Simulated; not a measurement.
# LuBi2ClO4 (Cmmm): further runs

One crystal, LuBi2ClO4, is run at these levels: PBE; tasks: single point.

Everything below comes from runs of the program. Logs are shortened: lines on timing, memory, paths and dates and some standing lists are left out, and cuts for length are marked.

### Step 1. The cell of the first run

The structure is orthorhombic, space group Cmmm (No. 65). The conventional cell has a = 5.299 Å, b = 5.515 Å, c = 8.856 Å, α = 90.00°, β = 90.00°, γ = 90.00°. Bi (site symmetry mm2) has 4 O at 2.23 Å as nearest neighbours. Lu (site symmetry mmm) has 8 O at 2.34 Å as nearest neighbours. Around Cl (site symmetry mmm) lie 8 Bi at 3.28 to 3.37 Å and 8 O at 3.63 Å. O (site symmetry 2) has 2 Bi at 2.23 Å and 2 Lu at 2.34 Å as nearest neighbours.

### Step 2. Single point, PBE (strained by -4 %)

input.yaml reads:

```yaml
crystal:
  lattice:
    - [3.8232, -0.076464, 0.0]
    - [-0.076464, 3.8232, 0.0]
    - [0.0, 0.0, 8.856]
  atoms:
    - { symbol: Bi, position: [0.5, 0.5, 0.2807] }
    - { symbol: Bi, position: [0.5, 0.5, 0.7193] }
    - { symbol: Lu, position: [0.0, 0.0, 0.0] }
    - { symbol: Cl, position: [0.0, 0.0, 0.5] }
    - { symbol: O, position: [0.0, 0.5, 0.152] }
    - { symbol: O, position: [0.5, 0.0, 0.152] }
    - { symbol: O, position: [0.0, 0.5, 0.848] }
    - { symbol: O, position: [0.5, 0.0, 0.848] }
hamiltonian:
  xc: pbe
  pseudopotentials: { kind: paw }
kpoints:
  mp_grid: { grid: [5, 5, 3] }
scf:
  occupations: { method: fermi_dirac, width: 0.05 }
output:
  forces: true
  stress: true
  eigenvalues: true
```

Potentials or basis: built-in PAW.

The run is started by

```bash
$ dft run input.yaml --threads 4 --pin off --max-ram 11264MiB --backend cpu --events-out ev --progress --plain --runs-dir out
```

The program printed:

```text
Warning: RAYON_NUM_THREADS=4 ignored (pool sized by the plan → 4); use --threads N
Engine: dft, x86_64-unknown-linux-gnu
Pseudopotentials: kind: paw
Pseudopotential: Bi, paw, valence charge 15, recommended cutoff 420 eV (normal), Bi.paw
Pseudopotential: Lu, paw, valence charge 25, recommended cutoff 420 eV (normal), Lu.paw
Pseudopotential: Cl, paw, valence charge 7, recommended cutoff 420 eV (normal), Cl.paw
Pseudopotential: O, paw, valence charge 6, recommended cutoff 420 eV (normal), O.paw
Functional definition: PBE
  parameter kappa = 0.804
  parameter beta = 0.06672455060314922
  exchange = pbe_x(kappa = kappa, mu = beta*pi^2/3)
  correlation = pbe_c(beta = beta)
Crystal: 8 atoms, lattice volume = 129.395 Å³
Basis set: ecut = 420 eV, 2549 PW (Γ), exchange–correlation on 54×54×120 points (8 copies of the dense FFT grid, shifted against one another)
Bands: 52, of which v1, the nominal top of the filled ones, is band 43 counted from 1 (42 counted from 0)
Symmetry: 8 space group operations
Space group: Cmmm (ITA 65), of the structure as read, at distance tolerance 5.1e-5 Å
k-points: 18 of 75
Non-local potential: Bi, projectors of the file, l = 0: 2, l = 1: 2, l = 2: 2, l = 3: 2
Non-local potential: Lu, projectors of the file, l = 0: 3, l = 1: 2, l = 2: 2, l = 3: 3
Non-local potential: Cl, projectors of the file, l = 0: 2, l = 1: 2, l = 2: 2
Non-local potential: O, projectors of the file, l = 0: 2, l = 1: 2, l = 2: 1
PAW form: soft (Blöchl's): semilocal exchange-correlation on the pseudo side does not see the compensation charge
PAW one-centre angular grid: Bi, 590 points (default); XC on 64 Gauss nodes
PAW one-centre angular grid: Lu, 590 points (default); XC on 64 Gauss nodes
PAW one-centre angular grid: Cl, 110 points (default); XC on 64 Gauss nodes
PAW one-centre angular grid: O, 110 points (default); XC on 64 Gauss nodes
Initial density: superposition of atomic densities (neutral atoms: chi_scale 0, normalization atom), corrected by the library's trained network
Initial wavefunctions: pseudopotential atomic-orbital guess
Functional: x = pbe(κ = 0.804, μ = 0.2195149727645171), c = pbe(β = 0.06672455060314922)
SCF iter   1: F=—  HF=-42880.666836 eV  |F-HF|=—  |Δ(HF+E_count)|=         —  Δρ=1.27e-3  dr2=1.67e-3  ethr=1.77e-3  ⟨swp⟩=8.2  Hψ=4216  notcnv=0  defer=7
preconditioner: auto → Resta (q_TF=auto, 2.549 Å⁻¹)  ε∞=4.4  [insulator: Δε(μ)=1.357 eV  Ē_g=16.242 eV  σ=0.050 eV  W_gap=1.00  n_scr=38 (ndim 8)  ℏωp=29.9 eV  f_vac=0.019  D(μ)=0.00/eV (n_scr^D=0)  ε∞_Penn≈4.4]
SCF iter   2: F=—  HF=-42880.664676 eV  |F-HF|=—  |Δ(HF+E_count)|=   2.16e-3  Δρ=6.79e-4  dr2=4.36e-4  ethr=1.94e-6  ⟨swp⟩=3.9  Hψ=3087  notcnv=0  defer=21
SCF iter   3: F=—  HF=-42880.664965 eV  |F-HF|=—  |Δ(HF+E_count)|=   2.89e-4  Δρ=1.93e-4  dr2=6.33e-5  ethr=5.07e-7  ⟨swp⟩=2.0  Hψ=1632  notcnv=0  defer=5
automatic band count: iteration 3 solves 51 bands in place of 52: the levels show a gap, and the empty bands left out lie too high to hold charge; the band table lists the bands solved (type scf.n_extra_bands for more)
SCF iter   4: F=—  HF=-42880.664957 eV  |F-HF|=—  |Δ(HF+E_count)|=   8.60e-6  Δρ=1.30e-4  dr2=2.06e-5  ethr=7.37e-8  ⟨swp⟩=3.0  Hψ=2064  notcnv=0  defer=5
SCF iter   5: F=—  HF=-42880.664943 eV  |F-HF|=—  |Δ(HF+E_count)|=   1.37e-5  Δρ=7.35e-5  dr2=3.73e-6  ethr=2.40e-8  ⟨swp⟩=3.0  Hψ=2110  notcnv=0  defer=5
SCF iter   6: F=—  HF=-42880.664946 eV  |F-HF|=—  |Δ(HF+E_count)|=   2.57e-6  Δρ=1.78e-5  dr2=3.39e-7  ethr=4.34e-9  ⟨swp⟩=2.0  Hψ=1667  notcnv=0  defer=5
SCF iter   7: F=-42880.664946 eV  HF=-42880.664946 eV  |F-HF|=9.78e-9  |Δ(HF+E_count)|=   5.31e-8  Δρ=8.36e-6  dr2=6.88e-8  ethr=1.16e-10  ⟨swp⟩=10.0  Hψ=5804  notcnv=0
SCF 1 converged in 7 iterations: F = -42880.664946 eV  dr2 = 6.88e-8
SCF converged after 7 iterations
Free energy (F): -42880.664946 eV
Harris-Foulkes:  -42880.664946 eV  (|F-HF|=9.78e-9)
Internal energy: -42880.664946 eV  (E = F + TS)
E sigma→0 (E₀):  -42880.664946 eV
Entropy (-TS):   -0.000000 eV (-0.000 meV/atom)
Fermi energy:    10.749041 eV
--- Per-component energies (eV) ---
  E_band       = -135.207189
  E_kinetic    = 1887.391538
  E_local      = -14173.233451  (includes V_loc(G=0)·N_el)
  E_nonlocal   = 1927.224019
  E_hartree    = 5817.578765
  E_xc         = -926.825190
  E_vxc        = -1050.272436  (∫ρ·V_xc dr)
  E_paw        = -29993.789926  (= ΣΔE_a)
  E_vpaw       = -361.492653  (= ΣTr[D̂ρ^β])
  E_aug_tail   = 0.009163  (compensation charges beyond the density's cutoff)
  E_ewald      = -7419.019864
  E_smearing   = -0.000000  (= −TS)
  E_closure    = -0.000000  (closes the sum)
  Σ components = -42880.664946   (vs F -42880.664946, Δ=0.00e0)
--- Forces (eV/Å), atoms counted from 1 ---
  atom   1  Bi     0.00000000     0.00000000     0.09077078
  atom   2  Bi     0.00000000     0.00000000    -0.09077078
  atom   3  Lu     0.00000000     0.00000000     0.00000000
  atom   4  Cl    -0.00000000    -0.00000000     0.00000000
  atom   5  O      0.00000000     0.00000000     0.00394438
  atom   6  O      0.00000000    -0.00000000     0.00394438
  atom   7  O      0.00000000     0.00000000    -0.00394438
  atom   8  O      0.00000000    -0.00000000    -0.00394438
  max |Σ_I F_I| component: 1.39e-17 eV/Å
--- Stress (GPa, compression-positive) ---
        4.303846       3.722817       0.000000
        3.722817       4.303846       0.000000
        0.000000       0.000000       3.364244
  P = ⅓ Tr σ = 3.9906 GPa (39.906 kbar)
--- Band table (eV; the first three rows and the last of 18) ---
  k-point 0: bands = ["-43.5720", "-14.4819", "-14.3326", "-14.2777", "-12.1717", "-12.1665", "-11.9833", "-11.9704", "-11.9661", "-11.9606", "-11.9594", "-11.9555", "-11.8897", "-11.8890", "-8.3666", "-7.6792", "-6.0409", "-5.6768", "-4.2785", "1.4573", "1.6894", "5.6059", "5.6505", "5.7712", "5.8725", "7.1919", "7.2022", "7.6271", "7.6629", "7.6675", "7.6884", "7.8065", "7.8388", "7.8530", "7.9394", "8.0975", "8.1891", "8.4743", "9.0315", "9.1839", "9.3632", "9.5880", "9.8006", "11.3857", "14.0894", "15.4072", "15.6593", "15.7100", "16.1691", "16.2542", "16.5884"]
  k-point 1: bands = ["-43.5720", "-14.4819", "-14.3326", "-14.2777", "-12.1711", "-12.1670", "-11.9821", "-11.9721", "-11.9643", "-11.9614", "-11.9606", "-11.9547", "-11.8896", "-11.8890", "-8.3567", "-7.6942", "-6.0409", "-5.6768", "-4.2663", "1.3029", "1.8398", "5.5652", "5.5935", "5.8199", "5.9456", "7.1575", "7.1943", "7.6273", "7.6636", "7.6670", "7.7130", "7.8088", "7.8623", "7.8657", "8.0370", "8.0795", "8.1416", "8.4981", "9.0471", "9.1843", "9.3575", "9.4974", "9.5888", "11.7794", "13.6400", "15.4628", "15.7204", "15.8218", "16.1746", "16.1990", "16.6274"]
  k-point 2: bands = ["-43.5708", "-14.4547", "-14.4081", "-14.2953", "-12.1426", "-12.1412", "-12.0109", "-11.9923", "-11.9667", "-11.9619", "-11.9596", "-11.9422", "-11.8956", "-11.8952", "-8.0579", "-7.5298", "-6.1349", "-5.8662", "-4.1862", "1.1961", "1.5557", "5.5967", "5.6082", "5.8661", "5.9785", "6.8892", "7.2096", "7.5564", "7.6371", "7.6399", "7.7110", "7.7877", "7.8422", "7.8655", "7.8841", "8.0986", "8.1866", "8.3638", "8.7925", "8.9580", "9.1664", "9.2299", "9.8472", "12.6927", "14.2583", "14.5953", "15.7310", "15.7852", "15.9257", "16.0985", "16.8726"]
  k-point 17: bands = ["-43.5662", "-14.5541", "-14.5239", "-14.3354", "-12.0933", "-12.0828", "-12.0679", "-12.0627", "-11.9422", "-11.9297", "-11.9228", "-11.9162", "-11.9152", "-11.9117", "-6.8083", "-6.7072", "-6.4551", "-6.3327", "-3.8837", "-0.1596", "-0.0223", "5.5197", "5.7454", "6.0581", "6.1559", "6.7239", "6.8779", "7.3066", "7.5559", "7.6005", "7.7511", "7.7880", "7.8302", "7.8795", "7.8875", "7.9910", "8.0670", "8.1359", "8.2388", "8.7616", "9.0089", "9.3883", "10.0203", "13.8789", "13.8863", "14.4131", "15.0948", "15.3214", "16.0678", "16.7644", "17.3043"]
```

It took 9.2 s on 4 threads of Intel Xeon at 2.50GHz (Skylake/Cascade Lake), shared host; peak memory 0.56 GiB.

Results:

```
Free energy            : -42880.6649 eV
Pressure               : 4.0 GPa
Largest force          : 0.091 eV/Å
Band gap on the k mesh : 1.37 eV, indirect (least direct gap 1.59 eV)
```

Forces on the atoms (eV/Å):
```
Bi   0.000  0.000  0.091
Bi   0.000  0.000 -0.091
Lu   0.000  0.000  0.000
Cl   0.000  0.000  0.000
O    0.000  0.000  0.004
O    0.000  0.000  0.004
O    0.000  0.000 -0.004
O    0.000  0.000 -0.004
```

Stress tensor (GPa, compression positive):
```
4.30 3.72 0.00
3.72 4.30 0.00
0.00 0.00 3.36
```

Levels at points of the mesh, in eV from the valence-band top:
| k point | band 40 | band 41 | band 42 | band 43 | band 44 | band 45 | band 46 | band 47 |
| --- | --- | --- | --- | --- | --- | --- | --- | --- |
| (0.00, 0.00, 0.00) | -0.84 | -0.66 | -0.43 | -0.22 | 1.37 | 4.07 | 5.39 | 5.64 |

Caveat: odd divisions of the mesh miss points on the zone boundary, where band edges often lie, so the gap on the mesh can be too wide; the pressure holds a Pulay correction of +0.4 GPa for the finite cutoff; spin-orbit coupling is left out, which as a rule narrows the gap of such compounds by several tenths of an eV. A k mesh can miss the band edges.

### Step 3. Single point, PBE (strained by -1 %)

Changes to input.yaml since step 2:

```diff
@@ -2,4 +2,4 @@
   lattice:
-    - [3.8232, -0.076464, 0.0]
-    - [-0.076464, 3.8232, 0.0]
+    - [3.8232, -0.019116, 0.0]
+    - [-0.019116, 3.8232, 0.0]
     - [0.0, 0.0, 8.856]
```

Potentials or basis: built-in PAW.

The run is started by

```bash
$ dft run input.yaml --threads 4 --pin off --max-ram 11264MiB --backend cpu --events-out ev --progress --plain --runs-dir out
```

The program printed:

```text
Warning: RAYON_NUM_THREADS=4 ignored (pool sized by the plan → 4); use --threads N
Engine: dft, x86_64-unknown-linux-gnu
Pseudopotentials: kind: paw
Pseudopotential: Bi, paw, valence charge 15, recommended cutoff 420 eV (normal), Bi.paw
Pseudopotential: Lu, paw, valence charge 25, recommended cutoff 420 eV (normal), Lu.paw
Pseudopotential: Cl, paw, valence charge 7, recommended cutoff 420 eV (normal), Cl.paw
Pseudopotential: O, paw, valence charge 6, recommended cutoff 420 eV (normal), O.paw
Functional definition: PBE
  parameter kappa = 0.804
  parameter beta = 0.06672455060314922
  exchange = pbe_x(kappa = kappa, mu = beta*pi^2/3)
  correlation = pbe_c(beta = beta)
Crystal: 8 atoms, lattice volume = 129.444 Å³
Basis set: ecut = 420 eV, 2549 PW (Γ), exchange–correlation on 54×54×120 points (8 copies of the dense FFT grid, shifted against one another)
Bands: 52, of which v1, the nominal top of the filled ones, is band 43 counted from 1 (42 counted from 0)
Symmetry: 8 space group operations
Space group: Cmmm (ITA 65), of the structure as read, at distance tolerance 5.1e-5 Å
k-points: 18 of 75
Non-local potential: Bi, projectors of the file, l = 0: 2, l = 1: 2, l = 2: 2, l = 3: 2
Non-local potential: Lu, projectors of the file, l = 0: 3, l = 1: 2, l = 2: 2, l = 3: 3
Non-local potential: Cl, projectors of the file, l = 0: 2, l = 1: 2, l = 2: 2
Non-local potential: O, projectors of the file, l = 0: 2, l = 1: 2, l = 2: 1
PAW form: soft (Blöchl's): semilocal exchange-correlation on the pseudo side does not see the compensation charge
PAW one-centre angular grid: Bi, 590 points (default); XC on 64 Gauss nodes
[... 17 lines left out ...]
SCF converged after 7 iterations
Free energy (F): -42880.722503 eV
Harris-Foulkes:  -42880.722503 eV  (|F-HF|=4.44e-8)
Internal energy: -42880.722503 eV  (E = F + TS)
E sigma→0 (E₀):  -42880.722503 eV
Entropy (-TS):   -0.000000 eV (-0.000 meV/atom)
Fermi energy:    10.712377 eV
--- Per-component energies (eV) ---
  E_band       = -135.872725
  E_kinetic    = 1887.319980
  E_local      = -14174.936181  (includes V_loc(G=0)·N_el)
  E_nonlocal   = 1927.228352
  E_hartree    = 5818.137827
  E_xc         = -926.799661
  E_vxc        = -1050.238583  (∫ρ·V_xc dr)
  E_paw        = -29993.807257  (= ΣΔE_a)
  E_vpaw       = -361.519698  (= ΣTr[D̂ρ^β])
  E_aug_tail   = 0.009159  (compensation charges beyond the density's cutoff)
  E_ewald      = -7417.874722
  E_smearing   = -0.000000  (= −TS)
  E_closure    = -0.000000  (closes the sum)
  Σ components = -42880.722503   (vs F -42880.722503, Δ=0.00e0)
--- Forces (eV/Å), atoms counted from 1 ---
  atom   1  Bi     0.00000000     0.00000000     0.09271145
  atom   2  Bi     0.00000000     0.00000000    -0.09271145
  atom   3  Lu    -0.00000000     0.00000000     0.00000000
  atom   4  Cl    -0.00000000    -0.00000000     0.00000000
  atom   5  O      0.00000000     0.00000000     0.00329282
  atom   6  O      0.00000000     0.00000000     0.00329282
  atom   7  O      0.00000000     0.00000000    -0.00329282
  atom   8  O      0.00000000     0.00000000    -0.00329282
  max |Σ_I F_I| component: 1.14e-29 eV/Å
--- Stress (GPa, compression-positive) ---
        4.207961       0.928797       0.000000
        0.928797       4.207961       0.000000
        0.000000       0.000000       3.291553
  P = ⅓ Tr σ = 3.9025 GPa (39.025 kbar)
--- Band table (eV; the first three rows and the last of 18) ---
  k-point 0: bands = ["-43.5751", "-14.4849", "-14.3156", "-14.3019", "-12.1803", "-12.1751", "-11.9900", "-11.9737", "-11.9713", "-11.9691", "-11.9665", "-11.9661", "-11.8964", "-11.8958", "-8.3766", "-7.6889", "-6.0588", "-5.6946", "-4.2763", "1.4495", "1.6860", "5.6104", "5.6213", "5.8000", "5.8252", "7.1742", "7.1940", "7.6379", "7.6469", "7.6623", "7.6861", "7.8060", "7.8432", "7.8467", "7.9359", "8.1289", "8.1521", "8.6658", "8.8051", "9.3164", "9.3487", "9.4174", "9.7919", "11.3905", "14.0893", "15.5097", "15.5855", "15.6665", "16.1954", "16.2168", "16.6015"]
  k-point 1: bands = ["-43.5751", "-14.4849", "-14.3156", "-14.3019", "-12.1797", "-12.1756", "-11.9888", "-11.9751", "-11.9724", "-11.9677", "-11.9674", "-11.9653", "-11.8964", "-11.8959", "-8.3667", "-7.7038", "-6.0588", "-5.6946", "-4.2641", "1.2981", "1.8332", "5.5644", "5.5716", "5.8566", "5.8879", "7.1532", "7.1768", "7.6380", "7.6471", "7.6619", "7.7101", "7.8061", "7.8620", "7.8627", "8.0759", "8.0764", "8.1033", "8.6842", "8.8217", "9.3171", "9.3432", "9.4179", "9.4884", "11.7808", "13.6525", "15.5504", "15.6150", "15.8344", "16.1767", "16.1828", "16.6040"]
  k-point 2: bands = ["-43.5740", "-14.4576", "-14.4063", "-14.3045", "-12.1510", "-12.1496", "-12.0178", "-11.9990", "-11.9723", "-11.9701", "-11.9667", "-11.9488", "-11.9028", "-11.9025", "-8.0682", "-7.5401", "-6.1516", "-5.8828", "-4.1841", "1.1892", "1.5514", "5.5866", "5.5987", "5.8531", "5.9693", "6.8822", "7.2016", "7.5563", "7.6274", "7.6416", "7.7114", "7.7845", "7.8435", "7.8601", "7.8840", "8.0959", "8.1838", "8.4211", "8.7073", "9.0225", "9.1259", "9.1372", "9.8361", "12.6967", "14.2646", "14.5939", "15.7345", "15.8255", "15.8609", "16.0917", "16.8803"]
  k-point 17: bands = ["-43.5693", "-14.5466", "-14.5400", "-14.3378", "-12.1016", "-12.0895", "-12.0757", "-12.0702", "-11.9457", "-11.9344", "-11.9320", "-11.9232", "-11.9222", "-11.9221", "-6.7740", "-6.6797", "-6.5207", "-6.3887", "-3.8780", "-0.1666", "-0.0244", "5.5145", "5.7515", "6.0817", "6.1271", "6.6839", "6.8759", "7.3211", "7.5567", "7.6100", "7.7377", "7.7910", "7.8187", "7.8663", "7.8700", "8.0101", "8.0847", "8.0903", "8.2530", "8.8459", "9.0402", "9.2244", "9.9192", "13.8926", "13.9043", "14.3822", "15.0793", "15.3268", "16.0706", "16.7795", "17.2834"]
```

Run time: 9.3 s. Hardware: 4 threads of Intel Xeon at 2.50GHz (Skylake/Cascade Lake), shared host; peak memory 0.56 GiB.

What came out:

```yaml
Free_energy: -42880.7225 eV
Pressure: 3.9 GPa
Largest_force: 0.093 eV/Å
Band_gap_on_the_k_mesh: 1.47 eV, indirect (least direct gap 1.60 eV)
```

Forces on the atoms (eV/Å):
```
Bi   0.000  0.000  0.093
Bi   0.000  0.000 -0.093
Lu   0.000  0.000  0.000
Cl   0.000  0.000  0.000
O    0.000  0.000  0.003
O    0.000  0.000  0.003
O    0.000  0.000 -0.003
O    0.000  0.000 -0.003
```

Levels at points of the mesh, in eV from the valence-band top:
```
           k point  band 41  band 42  band 43  band 44  band 45  band 46
(0.00, 0.00, 0.00)    -0.57    -0.50    -0.13     1.47     4.17     5.59
```

Caveat: odd divisions of the mesh miss points on the zone boundary, where band edges often lie, so the gap on the mesh can be too wide; the pressure holds a Pulay correction of +0.4 GPa for the finite cutoff; spin-orbit coupling is left out, which as a rule narrows the gap of such compounds by several tenths of an eV. A k mesh can miss the band edges.
